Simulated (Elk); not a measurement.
MgTe:

```
Te Mg
1.0
     0.00000    2.97240    2.97240
     2.97240    0.00000    2.97240
     2.97240    2.97240    0.00000
Te Mg
1 1
Direct
  0.50000 0.50000 0.50000
  0.00000 0.00000 0.00000
```

The cell comes from a database or a generator and needn't be the stable form of this composition.

Base run:

| Item | Value |
| --- | --- |
| Program | Elk 11.2.3 (patched build) |
| Functional | PBE |
| Potentials or basis | APW+lo |
| rgkmax | 8 |
| k mesh | 8 × 8 × 8 |
| Occupations | fermi-dirac, width 0.05 eV |
| Spin | no spin polarisation |

Its results: band gap on the k mesh 0.45 eV, indirect (least direct gap 2.20 eV).

Task: The run is repeated on the same cell with these changes: functional from PBE to LDA. What comes out?

Result: Band gap on the k mesh 0.36 eV, indirect (least direct gap 2.01 eV).

Caveats: spin-orbit coupling is left out, which moves the levels of the heavy elements; some core charge leaks from the spheres.

Wall times with 2 atoms in the input: LDA band structure, 25 s; PBE band structure, 25 s. They ran on 2 threads of Arm Neoverse N1. Launch command: `OMP_NUM_THREADS=2 elk`. This isn't a like-for-like benchmark. The hosts were shared, so the times are rough.
